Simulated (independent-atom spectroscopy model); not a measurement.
TaP: calculated X-ray and electron spectroscopy data

Density 11.145 g/cm³ (from a cell in the Crystallography Open Database); formula mass 212 g/mol; mass fractions Ta 85.4 %, P 14.6 %.

**Electron-excited X-ray lines.** Simulated for a thin foil from relativistic binary-encounter-Bethe cross sections with tabulated yields, Coster-Kronig feeding and branching; no absorption or detector response. Only a fixed set of main lines is modelled (Kα, Kβ; from Sc Lℓ, Lη, Lα, Lβ1-4,6,15, Lγ1-3; from Gd Mα and Mβ, which are rough), and Siegbahn partners within 80 eV are merged at their weighted mean. Lines under 0.5 % are left out.

Conditions: 200 keV beam, spectrum up to 20 keV.

Peaks as energy (keV) (assignment, relative intensity): 1.709 (Ta Mα1,2, 100.0), 1.766 (Ta Mβ, 31.3), 2.010 (P Kα1,2, 51.3), 2.136 (P Kβ1,3, 2.3), 7.173 (Ta Lℓ, 2.5), 8.140 (Ta Lα1,2, 55.1), 8.428 (Ta Lη, 0.62), 9.213 (Ta Lβ4, 4.4), 9.316 (Ta Lβ6, 0.61), 9.343 (Ta Lβ1, 23.2), 9.488 (Ta Lβ3, 5.5), 9.651 (Ta Lβ2,15, 9.7), 10.895 (Ta Lγ1, 4.3), 11.251 (Ta Lγ2,3, 2.5).

**X-ray optical constants.** Computed refractive index n = 1 − δ + iβ (Henke tables, independent atoms, no near-edge structure). The attenuation length counts photoabsorption alone, and no critical angle is given where β exceeds 0.3 δ.

| hν (eV) | δ | β | attenuation length (μm) | critical angle (°) |
| --- | --- | --- | --- | --- |
| 91.84 | 3.414e-02 | 2.137e-02 | 0.0503 | – |
| 676.8 | 2.635e-03 | 1.184e-03 | 0.123 | – |
| 1050 | 1.181e-03 | 3.334e-04 | 0.282 | 2.78 |
| 1486.7 | 5.446e-04 | 1.125e-04 | 0.590 | 1.89 |
| 1630 | 4.051e-04 | 8.379e-05 | 0.722 | 1.63 |
| 4510.8 | 9.092e-05 | 1.569e-05 | 1.39 | 0.773 |
| 6403.8 | 4.488e-05 | 4.519e-06 | 3.41 | 0.543 |
| 17479.3 | 6.255e-06 | 4.756e-07 | 11.9 | 0.203 |
| 22162.9 | 3.904e-06 | 1.995e-07 | 22.3 | 0.160 |
| 26700 | 2.687e-06 | 9.993e-08 | 37.0 | 0.133 |

The total electron density is 2.79 per Å³.

**X-ray fluorescence.** Calculated with the Sherman equation for a thick sample under monochromatic light: primary fluorescence only, ideal detector. Only a fixed set of main lines is modelled (Kα, Kβ; from Sc Lℓ, Lη, Lα, Lβ1-4,6,15, Lγ1-3; from Gd Mα and Mβ, which are rough), and Siegbahn partners within 80 eV are merged at their weighted mean. Lines under 1 keV or 0.3 % are left out.

Conditions: 15 keV photons, incidence 45°, take-off 45° from the surface.

| energy (keV) | assignment | relative intensity | depth (μm) |
| --- | --- | --- | --- |
| 1.709 | Ta Mα1,2 | 3.8 | 0.53 |
| 1.766 | Ta Mβ | 0.78 | 0.32 |
| 7.173 | Ta Lℓ | 3.8 | 2.0 |
| 8.140 | Ta Lα1,2 | 100.0 | 2.4 |
| 8.428 | Ta Lη | 1.7 | 2.6 |
| 9.213 | Ta Lβ4 | 10.4 | 2.9 |
| 9.316 | Ta Lβ6 | 1.3 | 2.9 |
| 9.343 | Ta Lβ1 | 73.9 | 2.9 |
| 9.488 | Ta Lβ3 | 13.7 | 3.0 |
| 9.651 | Ta Lβ2,15 | 21.8 | 3.0 |
| 10.895 | Ta Lγ1 | 10.5 | 2.2 |
| 11.251 | Ta Lγ2,3 | 4.1 | 2.0 |

The depth is the 1/e sampling depth of each line in this geometry.

**Core-loss edges.** Simulated for a thin specimen: atoms × partial cross section (first Born approximation, Dirac-Hartree-Slater continuum), single scattering, no white lines or giant resonances. The tabulated P 2p energy lies about 5 eV above that of elemental phosphorus, near the values of phosphates. Listed are K, p, d and f edges from 35 to 3200 eV; where a pair is split by more than 0.35 of the window only the lower edge is given, and overlap of windows is ignored.

Conditions: 80 keV beam, collection semi-angle 20 mrad, window 200 eV.

```csv
edge (eV),assignment,relative intensity,cross section (b)
135,"P L2,3",100.0,131000
226,"Ta N4,5",9.8,12800
401,"Ta N2,3",2.8,3660
1735,"Ta M4,5",0.84,1100
2146,P K,0.070,91.5
2194,Ta M3,0.083,108
```
